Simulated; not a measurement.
NaTiS2: one input, then a changed one

The geometry is COD entry 1538532, unchecked; take it as a test cell.

First run: DFT, PBE, all-electron LAPW, scalar-relativistic.

Command: `dft run input.yaml --threads 1 --pin off --max-ram 4096MiB --backend cpu --events-out ev --progress --plain --runs-dir out` The run took 6.5 s on 1 thread of Intel(R) Xeon(R) Processor @ 2.70GHz (shared host), peak memory 0.3 GiB.

```yaml
crystal:
  lattice:
    - [1.7344995398, 1.0014137762, 6.86]
    - [-1.7344995398, 1.0014137762, 6.86]
    - [0.0, -2.0028275524, 6.86]
  atoms:
    - { symbol: Na, position: [0.5, 0.5, 0.5] }
    - { symbol: Ti, position: [0.0, 0.0, 0.0] }
    - { symbol: S, position: [0.274, 0.274, 0.274] }
    - { symbol: S, position: [0.726, 0.726, 0.726] }
kpoints:
  mp_grid: { grid: [3, 3, 3] }
scf:
  occupations: { method: fermi_dirac, width: 0.08 }
hamiltonian:
  xc: pbe
  pseudopotentials: { kind: all_electron, lapw: { basis_error: 0.001 } }
output:
  forces: true
  stress: true
  eigenvalues: true
```

Result: converged; pressure 12.18 GPa; largest force 3.279 eV/Å; 12 SCF iterations.

Spin polarisation is left out, and whether a magnetic state lies lower isn't shown here.

A second input differs as follows:

```diff
@@ -13,4 +13,5 @@
 scf:
   occupations: { method: fermi_dirac, width: 0.08 }
+  max_iter: 5
 hamiltonian:
   xc: pbe
```

What is wrong with it, and what does the program do?

The fault is too few SCF iterations. The run did not converge (5 SCF iterations). The log ends:
```
Initial density: superposition of atomic densities (chi_scale 0.1, normalization cell, long waves kept (reshape's long-wave potential 0.35 eV rms))
Initial wavefunctions: plane waves of lowest kinetic energy (no species holds an atomic orbital)
Functional: x = pbe(κ = 0.804, μ = 0.2195149727645171), c = pbe(β = 0.06672455060314922)
iter 1 solved again at ethr=6.04e-3 eV; its pass at ethr=1.00e-1 eV (dr2=2.96e0 eV) is discarded
SCF iter   1: F=—  HF=-49384.495871 eV  |F-HF|=—  |Δ(HF+E_count)|=         —  Δρ=4.14e-2  dr2=2.96e0  ethr=6.04e-3  ⟨swp⟩=2.0  Hψ=1276  notcnv=0
preconditioner: auto → Kerker (q_TF=auto, 2.562 Å⁻¹)  [metal: Δε(μ)=0.031 eV  Ē_g=8.977 eV  σ=0.080 eV  W_gap=0.10  n_scr=22 (ndim 8)  ℏωp=18.1 eV  f_vac=0.000  D(μ)=4.56/eV (n_scr^D=42)]
SCF iter   2: F=—  HF=-49384.075016 eV  |F-HF|=—  |Δ(HF+E_count)|=   4.21e-1  Δρ=2.49e-2  dr2=2.66e0  ethr=6.04e-3  ⟨swp⟩=2.5  Hψ=541  notcnv=0
SCF iter   3: F=—  HF=-49383.835486 eV  |F-HF|=—  |Δ(HF+E_count)|=   2.40e-1  Δρ=2.02e-2  dr2=1.28e0  ethr=5.42e-3  ⟨swp⟩=2.2  Hψ=489  notcnv=0
SCF iter   4: F=—  HF=-49383.600489 eV  |F-HF|=—  |Δ(HF+E_count)|=   2.35e-1  Δρ=9.70e-3  dr2=5.55e-1  ethr=2.61e-3  ⟨swp⟩=2.2  Hψ=535  notcnv=0
iter 5 solved again at ethr=7.50e-5 eV; its pass at ethr=1.13e-3 eV (dr2=3.67e-2 eV) is discarded
SCF iter   5: F=—  HF=-49383.476683 eV  |F-HF|=—  |Δ(HF+E_count)|=   1.24e-1  Δρ=3.65e-3  dr2=3.66e-2  ethr=7.50e-5  ⟨swp⟩=2.0  Hψ=918  notcnv=0
Error: did not converge after 5 iterations: dr2 = 3.66e-2 (threshold 1.00e-7), under the density mixer `msr1`, which `scf.mixing.algorithm: auto` chose by the deck's other keys (type `scf.mixing.algorithm: msr1` to keep it); raise `scf.max_iter`, which need not help a stalled SCF, or adjust the mixing (`scf.mixing`) or, under a smearing, its width (`scf.occupations.width`, in either direction: another width is another result); this SCF holds its density and magnetisation to the symmetry operations that it keeps, and cannot end on a state that breaks one of them: if the state sought breaks one, re-run with `crystal.symmetry.detect: false`, without `crystal.symmetry.time_reversal: true`, on a non-collinear deck whose state breaks time reversal, with `crystal.symmetry.time_reversal: false` beside it (there exact exchange or a DFT+U term alone can polarise the run; a magnetic state wants starting moments), where the deck allows it (that run may end on another state, and need not converge either) — the other mixer that `auto` picks from is left to try (`scf.mixing.algorithm: broyden`); it can need more iterations, either can converge an SCF that the other leaves open, and the two can end on different states; the input reference at `scf.mixing.algorithm` says more, and from which start to try it
```
